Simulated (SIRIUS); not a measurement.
SnS under changes of volume

One of the cells (25.360 Å³/atom); the others are scaled copies at fixed shape and fractional positions:

```
Sn S
1.0
     2.08774   -5.77801    0.00000
     2.08774    5.77801    0.00000
     0.00000    0.00000    4.20466
Sn S
2 2
Cartesian
  2.0877 4.3913 3.1535
  2.0877 -4.3913 1.0512
  2.0877 1.7450 3.1535
  2.0877 -1.7450 1.0512
```

Measurements of this composition are mostly on another form, of space group No. 62.

```yaml
Program: SIRIUS 7.12.0
Functional: PBE
Potentials_or_basis: all-electron FP-LAPW
Cutoff: 161 eV
Basis: apw+lo standard
k_mesh: 7 × 7 × 7
Occupations: fermi-dirac, width 0.05 eV
Spin: no spin polarisation
```

| volume (Å³/atom) | energy over the lowest point (meV/atom) | gap on the mesh (eV) |
| --- | --- | --- |
| 23.371 | 5.54 | 0.62 |
| 23.869 | 0.80 | 0.70 |
| 24.366 | 0.00 | 0.78 |
| 25.360 | 8.53 | 0.91 |
| 25.858 | 17.24 | 0.96 |
| 26.355 | ? | ? |

Question: What does the run at 26.355 Å³/atom give?

Answer: Energy over the lowest point 28.44 meV/atom; gap on the mesh 1.00 eV.

Worked out: A Birch-Murnaghan fit of order 3 (a polynomial in V^(-2/3)) to the other rows has its minimum at 24.23 Å³/atom with B0 = V·E''(V) = 57 GPa and B' = 4.2 at fixed shape and positions, which overstates the stiffness. It gives 28.48 meV/atom at 26.355 Å³/atom, against the run's 28.44. A parabola through the other rows of the gap, of slope 2.3 eV per unit of ln V there, extrapolates to 1.01 eV, against the run's 1.00.

Energies are extrapolated to zero smearing.

Caveats: spin-orbit coupling is left out, which moves the levels of the heavy elements; an odd mesh through Γ misses points on the zone boundary, where band edges often lie; the cell was measured hot, at 905 K.

Run times: 6 timed runs behind this (PBE equation of state; inputs of 4 atoms) needed 4.6 to 5.8 min of wall time each (median 4.8 min), on 2 threads of Arm Neoverse V1. The hosts were shared, so the times are rough.
